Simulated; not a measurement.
## VCl2O (Immm): the held moment from field and pressure

Geometry: a structure from the Materials Project; nothing is relaxed.

Settings: PBE, 8×8×8 k mesh, Fermi–Dirac smearing of 0.05 eV. PAW means the program on its default frozen-core files. Site moments are integrated in spheres about the atoms.

The input and its command:

```yaml
crystal:
  lattice:
    - [-1.758944, 1.82108, 6.544549]
    - [1.758944, -1.82108, 6.544549]
    - [1.758944, 1.82108, -6.544549]
  atoms:
    - { symbol: V, position: [0.5, 0.0, 0.5], spin: 2.0 }
    - { symbol: Cl, position: [0.627182, 0.627182, 0.0] }
    - { symbol: Cl, position: [0.372818, 0.372818, 0.0] }
    - { symbol: O, position: [0.0, 0.0, 0.0] }
magnetization:
  spin_polarized: true
kpoints:
  mp_grid: { grid: [8, 8, 8] }
scf:
  occupations: { method: fermi_dirac, width: 0.05 }
  lower_state_search: "off"
hamiltonian:
  xc: pbe
  pseudopotentials: { kind: paw }
output:
  forces: true
  stress: true
  eigenvalues: true
  populations: true
  dos: { projected: true, de: 0.1, e_range: [-8, 5] }
  write_density: true
  write_potential: true
  elf: true
  volumetric_format: npy
```

Command: `dft run input.yaml --threads 2 --pin off --max-ram 6144MiB --backend cpu --events-out ev --progress --plain --runs-dir out`

The free run ends with 1.00 μB per cell. Further runs hold the cell's moment M by two Fermi levels; B is half their difference over μB, positive where the field raises M. Some of them:

```csv
M (μB/cell),B (T),ΔF over the free run (meV/cell),pressure (GPa)
0.25,-3151,223.7,-3.1
1.10,11290,60.5,-1.9
1.20,12753,130.0,-1.7
```

Task: Another run of the series gave B (T) = -5945, ΔF over the free run (meV/cell) = 91.5, pressure (GPa) = -2.4. Which moment was held?
A. 0.85
B. 0.70
C. 1.35
D. 0.50

Result: B. M (μB/cell) = 0.70.

Task: Another run of the series gave B (T) = -5343, ΔF over the free run (meV/cell) = 41.8, pressure (GPa) = -2.3. Which moment was held?
A. 1.35
B. 0.85
C. 0.70
D. 0.50

Result: B. M (μB/cell) = 0.85.

The whole series:

| M (μB/cell) | B (T) | ΔF over the free run (meV/cell) | pressure (GPa) |
| --- | --- | --- | --- |
| 0.25 | -3151 | 223.7 | -3.1 |
| 0.50 | -5504 | 158.9 | -2.6 |
| 0.70 | -5945 | 91.5 | -2.4 |
| 0.85 | -5343 | 41.8 | -2.3 |
| 1.10 | 11290 | 60.5 | -1.9 |
| 1.20 | 12753 | 130.0 | -1.7 |
| 1.35 | 14592 | 249.3 | -1.3 |

The runs typed with the search for lower states off end where their start leads. None of this fixes the real material's magnetic order: only patterns that fit the cell were computed, at zero temperature, with a functional that can overstate moments.

Run times: 8 timed runs behind this (inputs of 4 atoms) took 5.3 to 9.8 s of wall time each (median 6.1 s), on 2 threads of Intel Xeon 6975P-C (Granite Rapids). The hosts were shared with other jobs. The program was a development build.
